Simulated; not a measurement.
# TiS (P-6m2): notebook

Aim: see how the results for TiS move with the level of theory and the settings. Levels: PBE, revPBE-LDA, PBEsol+D4+U. Tasks: single point, relaxation of the atoms.

All numbers are computed with an electronic-structure code; they aren't measurements. Logs are shortened: lines on timing, memory, paths and dates and some standing lists are left out, and cuts for length are marked.

## 1. The crystal as given

Symmetry: P-6m2, No. 187, hexagonal system. The conventional cell has a = 3.267 Å, b = 3.267 Å, c = 3.217 Å, α = 90.00°, β = 90.00°, γ = 120.00°. Ti (site symmetry -6m2) has 6 S at 2.48 Å as nearest neighbours. S (site symmetry -6m2) is surrounded by 6 Ti at 2.48 Å.

The cell comes from a database or a generator and needn't be the stable form of this composition.

## 2. Single point, PBE

Contents of input.yaml:

```yaml
crystal:
  lattice:
    - [3.2671707815, 0.0, 0.0]
    - [-1.6335853908, 2.8294528953, 0.0]
    - [0.0, 0.0, 3.21706211]
  atoms:
    - { symbol: Ti, position: [0.6666666667, 0.3333333333, 0.0] }
    - { symbol: S, position: [0.0, 0.0, 0.5] }
kpoints:
  mp_grid: { grid: [5, 5, 5] }
scf:
  occupations: { method: fermi_dirac, width: 0.03 }
hamiltonian:
  xc: pbe
  pseudopotentials: { kind: all_electron, lapw: { basis_error: 0.003 } }
output:
  forces: true
  stress: true
  eigenvalues: true
```

Potentials or basis: all-electron LAPW, scalar-relativistic.

On the command line:

```console
$ dft run input.yaml --threads 1 --pin off --max-ram 2560MiB --backend cpu --events-out ev --progress --plain --runs-dir out
```

What it wrote:

```text
Warning: RAYON_NUM_THREADS=1 ignored (pool sized by the plan → 1); use --threads N
LAPW: plane waves up to 7.496 Å⁻¹, error target 3.0e-3 eV per atom; small_component_spin mean_spin; S in spheres of 1.095 Å, 14 of its electrons in bands, Dirac shells []; Ti in spheres of 1.384 Å, 12 of its electrons in bands, Dirac shells [] (how accurate: hamiltonian.pseudopotentials.lapw.basis_error, Limitations)
Engine: dft, x86_64-unknown-linux-gnu
Pseudopotentials: kind: all_electron
Pseudopotential: Ti, LAPW, valence charge 12, lapw/all_electron/scalar/gaussian/Ti, Koelling and Harmon's equation, gaussian nucleus
Pseudopotential: S, LAPW, valence charge 14, lapw/all_electron/scalar/gaussian/S, Koelling and Harmon's equation, gaussian nucleus
Functional definition: PBE
  parameter kappa = 0.804
  parameter beta = 0.06672455060314922
  exchange = pbe_x(kappa = kappa, mu = beta*pi^2/3)
  correlation = pbe_c(beta = beta)
Crystal: 2 atoms, lattice volume = 29.740 Å³
Basis set: ecut = 214.10089998726875 eV, 211 PW (Γ), exchange–correlation at level 2
Bands: 17, of which v1, the nominal top of the filled ones, is band 13 counted from 1 (12 counted from 0)
Symmetry: 12 space group operations
Space group: P-6m2 (ITA 187), of the structure as read, at distance tolerance 3.1e-5 Å
k-points: 15 of 125 (time reversal used)
Non-local potential: Ti, projectors of the file, none
Non-local potential: S, projectors of the file, none
Initial density: superposition of atomic densities (chi_scale 0.1, normalization cell, long waves kept (reshape's long-wave potential 0.00 eV rms))
Initial wavefunctions: plane waves of lowest kinetic energy (no species holds an atomic orbital)
Functional: x = pbe(κ = 0.804, μ = 0.2195149727645171), c = pbe(β = 0.06672455060314922)
iter 1 solved again at ethr=9.47e-4 eV; its pass at ethr=1.00e-1 eV (dr2=2.46e-1 eV) is discarded
SCF iter   1: F=—  HF=-34099.117179 eV  |F-HF|=—  |Δ(HF+E_count)|=         —  Δρ=2.76e-2  dr2=2.47e-1  ethr=9.47e-4  ⟨swp⟩=2.3  Hψ=1771  notcnv=0
preconditioner: auto → none  [insulator: Δε(μ)=0.400 eV  Ē_g=8.514 eV  σ=0.030 eV  W_gap=0.50  n_scr=8 (ndim 8)  ℏωp=21.5 eV  f_vac=0.000  D(μ)=0.53/eV (n_scr^D=0)  ε∞_Penn≈7.4]
SCF iter   2: F=—  HF=-34099.093275 eV  |F-HF|=—  |Δ(HF+E_count)|=   2.39e-2  Δρ=2.02e-2  dr2=2.00e-1  ethr=9.47e-4  ⟨swp⟩=3.0  Hψ=866  notcnv=0
iter 3 solved again at ethr=6.67e-5 eV; its pass at ethr=7.69e-4 eV (dr2=1.73e-2 eV) is discarded
SCF iter   3: F=—  HF=-34098.980502 eV  |F-HF|=—  |Δ(HF+E_count)|=   1.13e-1  Δρ=8.42e-3  dr2=1.73e-2  ethr=6.67e-5  ⟨swp⟩=2.0  Hψ=1331  notcnv=0
SCF iter   4: F=—  HF=-34098.979612 eV  |F-HF|=—  |Δ(HF+E_count)|=         —  Δρ=1.21e-3  dr2=3.12e-4  ethr=6.65e-5  ⟨swp⟩=2.0  Hψ=774  notcnv=0
the basis was enlarged: its passes take 172.4 KiB over the memory plan, 1 of 1 planned eigensolver slots
SCF iter   5: F=—  HF=-34098.979765 eV  |F-HF|=—  |Δ(HF+E_count)|=   1.53e-4  Δρ=2.34e-4  dr2=1.42e-5  ethr=1.20e-6  ⟨swp⟩=2.6  Hψ=732  notcnv=0
SCF iter   6: F=—  HF=-34098.979771 eV  |F-HF|=—  |Δ(HF+E_count)|=   5.84e-6  Δρ=2.23e-5  dr2=1.36e-7  ethr=5.46e-8  ⟨swp⟩=2.3  Hψ=727  notcnv=0
SCF iter   7: F=-34098.979771 eV  HF=-34098.979771 eV  |F-HF|=2.42e-9  |Δ(HF+E_count)|=   3.40e-8  Δρ=4.13e-6  dr2=2.93e-9  ethr=5.22e-10  ⟨swp⟩=2.9  Hψ=757  notcnv=0
SCF 1 converged in 7 iterations: F = -34098.979771 eV  dr2 = 2.93e-9
SCF converged after 7 iterations
Free energy (F): -34098.979771 eV
Harris-Foulkes:  -34098.979771 eV  (|F-HF|=2.42e-9)
Internal energy: -34098.978415 eV  (E = F + TS)
E sigma→0 (E₀):  -34098.979093 eV
Entropy (-TS):   -0.001356 eV (-0.678 meV/atom)
Fermi energy:    14.310460 eV
--- Per-component energies (eV) ---
  E_band       = -1322.883701
  E_kinetic    = 34370.075958
  E_xc         = -1848.582626
  E_electrostatic = -66620.471747  (all electrons and nuclei)
  E_smearing   = -0.001356  (= −TS)
  E_closure    = 0.000000  (closes the sum)
  E_atoms      = -34085.203492  (free atoms, spherical and without spin; not in F)
  Σ components = -34098.979771   (vs F -34098.979771, Δ=0.00e0)
  Basis errors (estimates in eV, not in F): energy 8.2e-4 per atom: plane waves 7.1e-4 (4.0e-4 summed), levels above the bands 4.2e-59, relativity 1.4e-7, radial functions 1.1e-4, core shells 9.1e-8; eigenvalues (radial functions only) 4.3e-6; not estimated: angular momenta, meshes, grids; target (lapw.basis_error) 3.0e-3; muffin-tin radii S 1.095 Å, Ti 1.384 Å
--- Forces (eV/Å), atoms counted from 1 ---
  atom   1  Ti    -0.00000000     0.00000000    -0.00000000
  atom   2  S      0.00000000     0.00000000     0.00000000
  max |Σ_I F_I| component: 3.70e-17 eV/Å
--- Stress (GPa, compression-positive) ---
        0.501559       0.000000      -0.000000
        0.000000       0.501559       0.000000
       -0.000000       0.000000       0.071961
  P = ⅓ Tr σ = 0.3584 GPa (3.584 kbar)
--- Band table (eV; the first three rows and the last of 15) ---
  k-point 0: bands = ["-192.2610", "-137.0378", "-137.0306", "-137.0306", "-42.8479", "-19.1617", "-19.0019", "-19.0019", "-1.3641", "11.2360", "11.2360", "11.6510", "12.2627", "15.6965", "15.6965", "16.9973", "16.9973"]
  k-point 1: bands = ["-192.2610", "-137.0378", "-137.0306", "-137.0306", "-42.8430", "-19.2274", "-18.9963", "-18.9963", "-0.9517", "9.1310", "11.4413", "11.4413", "14.0947", "14.7973", "14.7973", "17.2760", "17.2760"]
  k-point 2: bands = ["-192.2610", "-137.0378", "-137.0306", "-137.0306", "-42.8349", "-19.3320", "-18.9871", "-18.9871", "-0.1193", "6.8506", "11.7415", "11.7415", "14.3103", "14.3103", "15.7644", "16.4835", "16.4835"]
  k-point 14: bands = ["-192.2610", "-137.0378", "-137.0306", "-137.0306", "-42.8126", "-19.2761", "-19.1536", "-19.0711", "0.8683", "7.9941", "8.4217", "9.6843", "14.0121", "16.4028", "16.6878", "16.9546", "18.1133"]
```

Run time: 2 s. Hardware: 1 thread of Intel Xeon 6975P-C (Granite Rapids), shared host; peak memory 0.26 GiB.

Results:

| Quantity | Value |
| --- | --- |
| Free energy | -34098.9798 eV |
| Pressure | 0.4 GPa |
| Band gap on the k mesh | none (metal or under the smearing width) |

Levels at points of the mesh, in eV from the Fermi level:
```tsv
k point	band 11	band 12	band 13	band 14	band 15	band 16
(0.00, 0.00, 0.00)	-3.07	-2.66	-2.05	1.39	1.39	2.69
```

Caveat: the k mesh is coarse (spacing up to 0.44 Å⁻¹), so the values aren't converged.

## 3. Single point, revPBE-LDA, non-collinear spin, ferromagnetic start

Contents of input.yaml:

```yaml
crystal:
  lattice:
    - [3.2671707815, 0.0, 0.0]
    - [-1.6335853908, 2.8294528953, 0.0]
    - [0.0, 0.0, 3.21706211]
  atoms:
    - { symbol: Ti, position: [0.6666666667, 0.3333333333, 0.0], spin: 0.999, spin_axis: [0.57735, 0.57735, 0.57735] }
    - { symbol: S, position: [0.0, 0.0, 0.5] }
kpoints:
  mp_grid: { grid: [7, 7, 6] }
scf:
  occupations: { method: cold, width: 0.15 }
  lower_state_search: light
hamiltonian:
  xc: { exchange: revpbe, correlation: lda }
  pseudopotentials: { kind: all_electron, lapw: { basis_error: 0.0005 } }
magnetization:
  noncollinear: true
output:
  forces: true
  stress: true
  eigenvalues: true
```

Potentials or basis: all-electron LAPW, scalar-relativistic.

On the command line:

```console
$ dft run input.yaml --threads 1 --pin off --max-ram 2560MiB --backend cpu --events-out ev --progress --plain --runs-dir out
```

Run time: 36 s. Hardware: 1 thread of Intel Xeon 6975P-C (Granite Rapids), shared host; peak memory 0.56 GiB.

Results (log left out):

```yaml
Free_energy: -34143.8324 eV
Pressure: 13.8 GPa
Band_gap_on_the_k_mesh: none (metal or under the smearing width)
Net_moment: 0.00 μB per cell
Absolute_moment: 0.00 μB per cell
```

Stress tensor (GPa, compression positive):
```
13.54  0.00  0.00
 0.00 13.54  0.00
 0.00  0.00 14.22
```

Levels at points of the mesh, in eV from the Fermi level:
```csv
k point,band 23,band 24,band 25,band 26,band 27,band 28,band 29,band 30
"(0.00, 0.00, 0.00)",-2.87,-2.87,-2.10,-2.10,1.19,1.19,1.19,1.19
"(0.00, 0.00, -0.50)",-2.76,-2.76,-0.15,-0.15,-0.15,-0.15,1.49,1.49
```

Moments on the atoms (μB; x, y, z):
```
Ti  0.00 0.00 0.00
S   0.00 0.00 0.00
```

Caveat: the program listed the state as in doubt; the k mesh is thin for a metal, which can move the energy by tens of meV per atom; the starting moments weren't kept.

## 4. Relaxation of the atoms, PBEsol+D4+U (atoms moved at random, drawn with an rms of 0.02 Å)

Contents of input.yaml:

```yaml
crystal:
  lattice:
    - [3.2671707815, 0.0, 0.0]
    - [-1.6335853908, 2.8294528953, 0.0]
    - [0.0, 0.0, 3.21706211]
  atoms:
    - { symbol: Ti, position: [0.674152, 0.345198, 0.002188] }
    - { symbol: S, position: [0.001458, 0.000556, 0.500777] }
kpoints:
  mp_grid: { grid: [7, 7, 6] }
scf:
  occupations: { method: fermi_dirac, width: 0.025 }
hamiltonian:
  xc: pbesol
  dispersion: d4
  pseudopotentials:
    kind: all_electron
    lapw: { basis_error: 0.001 }
    nuclear_model: point
  hubbard:
    sites: [{ species: Ti, l: d, u_eff: 3 }]
    double_counting: amf
    projectors: ortho-atomic
output:
  forces: true
  stress: true
relax:
  f_tol: 0.02
  max_steps: 60
```

Potentials or basis: all-electron LAPW, point nuclei.

On the command line:

```console
$ dft run input.yaml --threads 1 --pin off --max-ram 2560MiB --backend cpu --events-out ev --progress --plain --runs-dir out
```

Run time: 59 s. Hardware: 1 thread of Intel Xeon 6975P-C (Granite Rapids), shared host; peak memory 0.48 GiB.

Results (log left out):

```
Free energy               : -34056.8855 eV
Energy gained by relaxing : 2.4 meV/atom
Ionic steps               : 4
Pressure after relaxing   : -6.9 GPa
```

Stress tensor (GPa, compression positive):
```
-6.29  0.00  0.00
 0.00 -6.28  0.00
 0.00  0.00 -8.28
```

The path:
```csv
step,energy change (eV),largest force (eV/Å)
1,0.0000,0.3040
2,-0.0042,0.1069
3,-0.0049,0.0005
4,-0.0049,0.0003
```

Final structure:
```
CELL_PARAMETERS angstrom
3.26717 0.00000 0.00000
-1.63359 2.82945 0.00000
0.00000 0.00000 3.21706
ATOMIC_POSITIONS crystal
Ti 0.67114 0.33955 0.00149
S 0.00447 0.00620 0.50148
```

Caveat: U is the effective U less J, on atomic orbitals that reach past the spheres.

## 5. The runs side by side

| task | level | potentials or basis | spin | U | cell | k mesh | cutoff (eV) | smearing | scf lower state search | start of the occupations | double counting | hubbard projectors | basis error allowed | other keys | mesh quality | gap on the mesh (eV) | pressure (GPa) |
| --- | --- | --- | --- | --- | --- | --- | --- | --- | --- | --- | --- | --- | --- | --- | --- | --- | --- |
| single point | PBE | all-electron LAPW, scalar-relativistic | off | - | as given | 5 × 5 × 5 | 214 | fermi-dirac 0.03 eV | - | - | - | - | 0.003 eV/atom | - | coarse | none | 0.4 |
| single point | revPBE-LDA | all-electron LAPW, scalar-relativistic | non-collinear, ferromagnetic start | - | as given | 7 × 7 × 6 | 265 | cold 0.15 eV | light | - | - | - | 0.0005 eV/atom | scf.lower_state_search = light | coarse | none | 13.8 |
| relaxation of the atoms | PBEsol+D4+U | all-electron LAPW, point nuclei | off | Ti d U = 3 eV | atoms relaxed from: atoms moved at random, drawn with an rms of 0.02 Å | 7 × 7 × 6 | - | fermi-dirac 0.025 eV | - | auto | amf | ortho-atomic | 0.001 eV/atom | - | not flagged | - | -6.9 |

Caveats: some runs use coarse meshes; the program listed the state as in doubt (some runs); the k mesh is thin for a metal, which can move the energy by tens of meV per atom (some runs); the starting moments weren't kept (some runs); U is the effective U less J, on atomic orbitals that reach past the spheres (some runs).

Compare energies only between runs with the same functional and basis.
